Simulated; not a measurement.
# W (Im-3m) in the unnamed code: further runs, part 2 of 2

The unnamed code. Earlier steps stand in the parts before.

**4. Band structure, PBE**

The input, input.yaml:

```yaml
crystal:
  lattice:
    - [-1.582345, 1.582345, 1.582345]
    - [1.582345, -1.582345, 1.582345]
    - [1.582345, 1.582345, -1.582345]
  atoms:
    - { symbol: W, position: [0.0, 0.0, 0.0] }
hamiltonian:
  xc: pbe
  pseudopotentials: { kind: paw, source: jth }
kpoints:
  mp_grid: { grid: [12, 12, 12] }
  band_path:
    path:
      - [[0.0, 0.0, 0.0], [0.5, -0.5, 0.5], [0.0, 0.0, 0.5], [0.0, 0.0, 0.0], [0.25, 0.25, 0.25], [0.5, -0.5, 0.5]]
      - [[0.25, 0.25, 0.25], [0.0, 0.0, 0.5]]
    npoints: 14
scf:
  occupations: { method: fermi_dirac, width: 0.05 }
  n_extra_bands: 6
output:
  forces: true
  stress: true
  eigenvalues: true
  fatbands: false
  write_density: true
  write_potential: true
  elf: true
  volumetric_format: npy
```

Potentials or basis: JTH PAW.

Launch:

```sh
$ dft run input.yaml --threads 2 --pin off --max-ram 5632MiB --backend cpu --events-out ev --progress --plain --runs-dir out
```

Standard output:

```text
Warning: the checks of this W dataset prove no rule for summing its radial tables, as where they were carried onto another mesh than they were made on, and Gregory's rule is taken, under which a leading mesh point left out moves its sums only by what lay on the interval it spanned. That does not make them correct, and they differ from Quantum ESPRESSO's on this file; a re-export a fraction of a mesh step off can move them. hamiltonian.pseudopotentials.radial_quadrature: simpson_from_first_knot sums it by `pw.x`'s rule; on a PAW file no value gives `pw.x`'s numbers. What more to know: hamiltonian.pseudopotentials.radial_quadrature, in the input reference
Warning: RAYON_NUM_THREADS=2 ignored (pool sized by the plan → 2); use --threads N
scf.n_extra_bands = 6 over 7 filled bands (N_el = 14.0): the run solves 13 bands
Engine: dft, aarch64-unknown-linux-gnu
Pseudopotentials: kind: paw
Pseudopotential: W, paw, valence charge 14, recommended cutoff 1290 eV (normal), W.paw
Functional definition: PBE
  parameter kappa = 0.804
  parameter beta = 0.06672455060314922
  exchange = pbe_x(kappa = kappa, mu = beta*pi^2/3)
  correlation = pbe_c(beta = beta)
Crystal: 1 atoms, lattice volume = 15.848 Å³
Basis set: ecut = 1290 eV, 1601 PW (Γ), exchange–correlation on 72×72×72 points (8 copies of the dense FFT grid, shifted against one another)
Bands: 13, of which v1, the nominal top of the filled ones, is band 7 counted from 1 (6 counted from 0)
Symmetry: 48 space group operations
Space group: Im-3m (ITA 229), of the structure as read, at distance tolerance 2.5e-5 Å
k-points: 72 of 1728
Non-local potential: W, projectors of the file, l = 0: 2, l = 1: 2, l = 2: 2
PAW form: soft (Blöchl's): semilocal exchange-correlation on the pseudo side does not see the compensation charge
PAW one-centre angular grid: W, 590 points (default); XC on 131 of its mesh's 977 points in the sphere
Initial density: superposition of atomic densities (chi_scale 0.1, normalization cell)
Initial wavefunctions: pseudopotential atomic-orbital guess
Functional: x = pbe(κ = 0.804, μ = 0.2195149727645171), c = pbe(β = 0.06672455060314922)
SCF iter   1: F=—  HF=-10343.909242 eV  |F-HF|=—  |Δ(HF+E_count)|=         —  Δρ=6.51e-2  dr2=6.04e-1  ethr=3.10e-3  ⟨swp⟩=6.4  Hψ=7759  notcnv=0  defer=2
preconditioner: auto → none  [metal: Δε(μ)=0.127 eV  Ē_g=12.692 eV  σ=0.050 eV  W_gap=0.50  n_scr=0 (ndim 8)  ℏωp=22.8 eV  f_vac=0.000  D(μ)=0.35/eV (n_scr^D=0)]
SCF iter   2: F=—  HF=-10343.703083 eV  |F-HF|=—  |Δ(HF+E_count)|=   2.06e-1  Δρ=2.26e-2  dr2=3.88e-2  ethr=3.10e-3  ⟨swp⟩=2.3  Hψ=1941  notcnv=0  defer=83
SCF iter   3: F=—  HF=-10343.697451 eV  |F-HF|=—  |Δ(HF+E_count)|=   5.63e-3  Δρ=6.89e-3  dr2=2.34e-3  ethr=2.77e-4  ⟨swp⟩=2.3  Hψ=1325  notcnv=0  defer=83
SCF iter   4: F=—  HF=-10343.697600 eV  |F-HF|=—  |Δ(HF+E_count)|=   1.49e-4  Δρ=1.85e-4  dr2=3.62e-6  ethr=1.67e-5  ⟨swp⟩=1.0  Hψ=853  notcnv=0  defer=83
SCF iter   5: F=—  HF=-10343.697601 eV  |F-HF|=—  |Δ(HF+E_count)|=   1.27e-6  Δρ=4.51e-5  dr2=1.73e-7  ethr=7.14e-10  ⟨swp⟩=12.2  Hψ=7799  notcnv=0
SCF iter   6: F=-10343.697601 eV  HF=-10343.697601 eV  |F-HF|=7.86e-10  |Δ(HF+E_count)|=   7.57e-9  Δρ=4.68e-6  dr2=1.49e-9  ethr=7.14e-10  ⟨swp⟩=8.0  Hψ=4873  notcnv=0
SCF 1 converged in 6 iterations: F = -10343.697601 eV  dr2 = 1.49e-9
NSCF: frozen V_eff on 86 k-points
SCF converged after 6 iterations
Free energy (F): -10343.697601 eV
Harris-Foulkes:  -10343.697601 eV  (|F-HF|=7.86e-10)
Internal energy: -10343.692839 eV  (E = F + TS)
E sigma→0 (E₀):  -10343.695220 eV
Entropy (-TS):   -0.004762 eV (-4.762 meV/atom)
Fermi energy:    21.699408 eV
--- Per-component energies (eV) ---
  E_band       = -93.591874
  E_kinetic    = 184.657556
  E_local      = -597.898964  (includes V_loc(G=0)·N_el)
  E_nonlocal   = 275.669292
  E_hartree    = 272.036202
  E_xc         = -208.587823
  E_vxc        = -115.633494  (∫ρ·V_xc dr)
  E_paw        = -8646.800409  (= ΣΔE_a)
  E_vpaw       = -384.458878  (= ΣTr[D̂ρ^β])
  E_aug_tail   = -0.000017  (compensation charges beyond the density's cutoff)
  E_ewald      = -1622.768677
  E_smearing   = -0.004762  (= −TS)
  E_closure    = 0.000000  (closes the sum)
  Σ components = -10343.697601   (vs F -10343.697601, Δ=0.00e0)
--- Forces (eV/Å), atoms counted from 1 ---
  atom   1  W      0.00000000    -0.00000000    -0.00000000
  max |Σ_I F_I| component: 7.60e-32 eV/Å
--- Stress (GPa, compression-positive) ---
        6.318293      -0.000000       0.000000
       -0.000000       6.318293       0.000000
        0.000000       0.000000       6.318293
  P = ⅓ Tr σ = 6.3183 GPa (63.183 kbar)
--- Band table (eV; the first three rows and the last of 72) ---
  k-point 0: bands = ["-52.4175", "-15.9746", "-15.9746", "-15.9746", "12.1388", "20.5558", "20.5558", "20.5558", "24.0420", "24.0420", "36.5988", "36.5988", "36.5988"]
  k-point 1: bands = ["-52.4086", "-16.0677", "-16.0036", "-15.9750", "12.4731", "20.3551", "20.5039", "20.8805", "23.7416", "24.0466", "36.8739", "37.1693", "37.3894"]
  k-point 2: bands = ["-52.3842", "-16.3163", "-16.0821", "-15.9763", "13.3869", "19.8507", "20.2500", "21.8306", "23.3460", "24.0923", "37.3201", "38.7725", "38.8826"]
  k-point 71: bands = ["-52.1837", "-16.8755", "-16.8755", "-16.8755", "15.9502", "15.9502", "26.9506", "26.9506", "26.9506", "30.0697", "30.0697", "30.0697", "37.8825"]
```

bands.tsv:

```text
# k_distance	band_0	band_1	band_2	band_3	band_4	band_5	band_6	band_7	band_8	band_9	band_10	band_11	band_12
# fermi_ev = 21.699408
# lock_threshold_ev = 1e-6
# [0, 0, 0] at k_distance = 0.000000
# [0.5, -0.5, 0.5] at k_distance = 1.985403
[... 93 lines left out ...]
8.941079	-73.981013	-38.898041	-38.137109	-37.745171	-5.696091	-3.515986	0.024207	2.424366	3.251449	7.217888	10.295969	12.265830	16.418556
9.011986	-73.981717	-38.925195	-38.118564	-37.717552	-5.908614	-3.504131	0.315514	2.344740	3.238454	6.822872	10.646924	12.042156	16.720246
9.082893	-73.982246	-38.944827	-38.104570	-37.697572	-6.064104	-3.492781	0.552255	2.286379	3.228709	6.511579	10.917974	11.870764	16.922533
9.153800	-73.982574	-38.956701	-38.095864	-37.685482	-6.158848	-3.484744	0.709119	2.250787	3.222673	6.309794	11.090049	11.763372	17.035389
9.224708	-73.982686	-38.960676	-38.092913	-37.681436	-6.190668	-3.481858	0.764358	2.238824	3.220628	6.239543	11.149143	11.726825	17.071189
```

It took 3.4 s on 2 threads of Arm Neoverse V2, shared host; peak memory 0.35 GiB.

What came out:

| Property | Result |
| --- | --- |
| Free energy | -10343.6976 eV |
| Pressure | 6.3 GPa |
| Band gap on the k mesh | none (metal or under the smearing width) |

Levels at the corners of the path, in eV from the Fermi level:
```csv
point,band 4,band 5,band 6,band 7,band 8,band 9,band 10,band 11
Γ,-37.67,-9.56,-1.14,-1.14,-1.14,2.34,2.34,14.90
H,-38.57,-5.75,-5.75,5.25,5.25,5.25,8.37,8.37
N,-37.68,-6.19,-3.48,0.76,2.24,3.22,6.24,11.15
Γ,-37.67,-9.56,-1.14,-1.14,-1.14,2.34,2.34,14.90
P,-38.32,-2.88,-2.88,-2.88,3.39,3.39,6.74,12.36
H,-38.57,-5.75,-5.75,5.25,5.25,5.25,8.37,8.37
P,-38.32,-2.88,-2.88,-2.88,3.39,3.39,6.74,12.36
N,-37.68,-6.19,-3.48,0.76,2.24,3.22,6.24,11.15
```

Caveat: spin-orbit coupling is left out, which moves the levels of the heavy elements.

**5. Band structure, PBE**

input.yaml, as its differences from that of step 4:

```diff
@@ -9,3 +9,3 @@
   xc: pbe
-  pseudopotentials: { kind: paw, source: jth }
+  pseudopotentials: { kind: nc, source: spms }
 kpoints:
@@ -25,5 +25 @@
   fatbands: false
-  write_density: true
-  write_potential: true
-  elf: true
-  volumetric_format: npy
```

Potentials or basis: SPMS NC.

Launch:

```sh
$ dft run input.yaml --threads 2 --pin off --max-ram 5632MiB --backend cpu --events-out ev --progress --plain --runs-dir out
```

Wall time 0.64 s (2 threads of Arm Neoverse V2, shared host); peak memory 0.23 GiB.

It converged, with:

* Free energy: -2064.6249 eV
* Pressure: 5.9 GPa
* Band gap on the k mesh: none (metal or under the smearing width)

Levels at the corners of the path, in eV from the Fermi level:
| point | band 4 | band 5 | band 6 | band 7 | band 8 | band 9 | band 10 | band 11 |
| --- | --- | --- | --- | --- | --- | --- | --- | --- |
| Γ | -37.65 | -9.55 | -1.15 | -1.15 | -1.15 | 2.35 | 2.35 | 14.59 |
| H | -38.55 | -5.74 | -5.74 | 5.25 | 5.25 | 5.25 | 8.32 | 8.32 |
| N | -37.66 | -6.19 | -3.48 | 0.77 | 2.25 | 3.23 | 6.24 | 11.16 |
| Γ | -37.65 | -9.55 | -1.15 | -1.15 | -1.15 | 2.35 | 2.35 | 14.59 |
| P | -38.30 | -2.88 | -2.88 | -2.88 | 3.40 | 3.40 | 6.71 | 12.33 |
| H | -38.55 | -5.74 | -5.74 | 5.25 | 5.25 | 5.25 | 8.32 | 8.32 |
| P | -38.30 | -2.88 | -2.88 | -2.88 | 3.40 | 3.40 | 6.71 | 12.33 |
| N | -37.66 | -6.19 | -3.48 | 0.77 | 2.25 | 3.23 | 6.24 | 11.16 |

Caveat: spin-orbit coupling is left out, which moves the levels of the heavy elements.

**6. Band structure, PBE**

input.yaml, as its differences from that of step 5:

```diff
@@ -9,3 +9,3 @@
   xc: pbe
-  pseudopotentials: { kind: nc, source: spms }
+  pseudopotentials: { kind: nc, accuracy: standard }
 kpoints:
@@ -24,2 +24,2 @@
   eigenvalues: true
-  fatbands: false
+  fatbands: true
```

Potentials or basis: PseudoDojo standard (PBE files).

Launch:

```sh
$ dft run input.yaml --threads 2 --pin off --max-ram 5632MiB --backend cpu --events-out ev --progress --plain --runs-dir out
```

It took 2.3 s on 2 threads of Arm Neoverse V2, shared host; peak memory 0.29 GiB.

Results (log left out):

```yaml
Free_energy: -2064.0629 eV
Pressure: 6.0 GPa
Band_gap_on_the_k_mesh: none (metal or under the smearing width)
```

Levels at the corners of the path, in eV from the Fermi level:
| point | band 4 | band 5 | band 6 | band 7 | band 8 | band 9 | band 10 | band 11 |
| --- | --- | --- | --- | --- | --- | --- | --- | --- |
| Γ | -37.67 | -9.55 | -1.15 | -1.15 | -1.15 | 2.34 | 2.34 | 14.59 |
| H | -38.57 | -5.75 | -5.75 | 5.25 | 5.25 | 5.25 | 8.32 | 8.32 |
| N | -37.67 | -6.19 | -3.48 | 0.77 | 2.24 | 3.22 | 6.24 | 11.16 |
| Γ | -37.67 | -9.55 | -1.15 | -1.15 | -1.15 | 2.34 | 2.34 | 14.59 |
| P | -38.32 | -2.88 | -2.88 | -2.88 | 3.39 | 3.39 | 6.70 | 12.32 |
| H | -38.57 | -5.75 | -5.75 | 5.25 | 5.25 | 5.25 | 8.32 | 8.32 |
| P | -38.32 | -2.88 | -2.88 | -2.88 | 3.39 | 3.39 | 6.70 | 12.32 |
| N | -37.67 | -6.19 | -3.48 | 0.77 | 2.24 | 3.22 | 6.24 | 11.16 |

Caveat: spin-orbit coupling is left out, which moves the levels of the heavy elements.

**7. Overview**

```tsv
potentials or basis	cutoff (eV)	gap on the mesh (eV)	pressure (GPa)
Unnamed-code PAW	420	none	5.8
Unnamed-code PAW earlier set	880	none	6.0
JTH PAW	1290	none	6.3
SPMS NC	435	none	5.9
PseudoDojo standard (PBE files)	1007	none	6.0
```

Alike in all rows: task band structure; level PBE; no spin polarisation; cell as given; k mesh 12 × 12 × 12; smearing fermi-dirac 0.05 eV.

Caveats: spin-orbit coupling is left out, which moves the levels of the heavy elements.

Absolute energies hang on the potentials; compare differences alone.
